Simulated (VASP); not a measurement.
The system is AlAg.

```
CELL_PARAMETERS angstrom
-2.92639 0.00000 0.00000
0.00000 0.00000 -4.42760
0.00000 -5.06865 0.00000
ATOMIC_POSITIONS crystal
Al 0.50604 0.50535 0.50392
Al 0.99396 0.49465 0.99608
Ag 0.99891 0.99583 0.32415
Ag 0.50109 0.00417 0.84251
```

The cell comes from a database or a generator and needn't be the stable form of this composition.

The cell isn't the ideal one: a zone-boundary wave of random shape, sigma 0.02 Å.

```yaml
Program: VASP 6.6.1
Task: relaxation of cell and atoms
Functional: PBE
Potentials_or_basis: VASP PAW PBE potentials, release 64 (Al, Ag)
Cutoff: 600 eV
k_mesh: 9 × 6 × 5
Occupations: methfessel-paxton, width 0.1 eV
Spin: no spin polarisation
```

At the start: pressure 3.0 GPa; volume 16.42 Å³/atom.

**Question.** Where does the relaxation end?

**Answer.** Over 18 steps the energy falls by 14.7 meV/atom and the volume is 16.92 Å³/atom (+3.0 %); space group P-6m2 (No. 187, to 0.05 Å).

Step by step:
| step | energy change (eV) | largest force (eV/Å) | pressure (GPa) | volume (Å³) |
| --- | --- | --- | --- | --- |
| 1 | 0.0000 | 0.4682 | 3.04 | 65.67 |
| 2 | -0.0425 | 0.1844 | -1.33 | 68.67 |
| 3 | -0.0427 | 0.2004 | -1.05 | 68.45 |
| 4 | -0.0549 | 0.1034 | -0.32 | 67.94 |
| 5 | -0.0563 | 0.0826 | 0.03 | 67.71 |
| 6 | -0.0563 | 0.0808 | 0.08 | 67.68 |
| 7 | -0.0577 | 0.0539 | 0.00 | 67.71 |
| 8 | -0.0585 | 0.0191 | -0.10 | 67.75 |
| 9 | -0.0586 | 0.0141 | 0.10 | 67.61 |
| 10 | -0.0586 | 0.0146 | 0.07 | 67.62 |
| 11 | -0.0586 | 0.0108 | 0.01 | 67.66 |
| 12 | -0.0586 | 0.0104 | -0.02 | 67.69 |
| 13 | -0.0586 | 0.0080 | 0.01 | 67.67 |
| 14 | -0.0587 | 0.0081 | 0.02 | 67.66 |
| 15 | -0.0587 | 0.0053 | -0.02 | 67.69 |
| 16 | -0.0587 | 0.0041 | -0.05 | 67.71 |
| 17 | -0.0587 | 0.0045 | -0.04 | 67.70 |
| 18 | -0.0587 | 0.0033 | 0.00 | 67.67 |

Final structure:
```
Al Ag
1.0
    -2.97964    0.00004   -0.00012
    -0.00021   -0.00003   -4.38613
     0.00009   -5.17819   -0.00006
Al Ag
2 2
Cartesian
  -1.4907 -2.5898 -2.1934
  -2.9788 0.0000 -2.1929
  -0.0013 -1.7258 -0.0002
  -1.4887 -4.3146 -4.3861
```

Cost: the PBE cell relaxation behind this (4 atoms in its input) took 20 min of wall time on one MPI rank of Intel Xeon Platinum 8488C (Sapphire Rapids). The command was `mpirun -np 1 vasp_std > vasp.out`. The host was shared, so the time is rough.
